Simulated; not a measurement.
**What DFT gives for BaMgF₄**

```yaml
crystal:
  lattice:
    - [4.15806, 0.00000, 0.00000]
    - [2.07903, -7.29987, 0.00000]
    - [0.00000, 0.00000, -5.86662]
  atoms:
    - { symbol: Ba, position: [0.85147, 0.29706, 0.46370] }
    - { symbol: Ba, position: [0.14853, 0.70294, 0.96370] }
    - { symbol: Mg, position: [0.41350, 0.17300, 0.00000] }
    - { symbol: Mg, position: [0.58650, 0.82700, 0.50000] }
    - { symbol: F, position: [0.30640, 0.38720, 0.19700] }
    - { symbol: F, position: [0.69360, 0.61280, 0.69700] }
    - { symbol: F, position: [0.33440, 0.33120, 0.73940] }
    - { symbol: F, position: [0.66560, 0.66880, 0.23940] }
    - { symbol: F, position: [0.47270, 0.05460, 0.30820] }
    - { symbol: F, position: [0.52730, 0.94540, 0.80820] }
    - { symbol: F, position: [0.92190, 0.15620, 0.01010] }
    - { symbol: F, position: [0.07810, 0.84380, 0.51010] }
```

Method: PBE, no spin polarisation; PAW, plane waves to 420 eV, 7×7×5 Γ-centred mesh, fermi-dirac occupations (width 0.1 eV), atoms fixed.

(1) What is the formation energy?

(2) Describe some of the short contacts.

(3) Which atom feels the largest force, and which way?

(4) Is there a gap, and of what kind?

Origin: a database entry at a rescaled volume.

Answers

(1) -3.70 eV an atom against the elements' usual phases (free molecules for gases, crystals otherwise, with no correction for O₂ or N₂), so it is bound against them; other compounds may still compete. Relaxing would lower it.

(2) Mg–F at 1.92 Å: least valence density 0.35 e/Å³ and ELF 0.08 there, a closed-shell (ionic or weak) contact. Ba–F at 2.65 Å: least valence density 0.21 e/Å³ and ELF 0.09 there, a closed-shell (ionic or weak) contact. These are pseudo-fields; inside the PAW spheres they differ from the all-electron ones.

(3) The largest is on Mg3 (and as large on other atoms): 0.53 eV/Å, components (0.00, 0.53, 0.05). It makes 121° with the line to a nearest neighbour, F7 at 1.92 Å.

(4) The gap is 7.00 eV, indirect (the least direct gap found is 7.07 eV).

The run behind this (12 atoms in its input) needed 80 s of wall time on one thread (processor not recorded). The program was a development build.
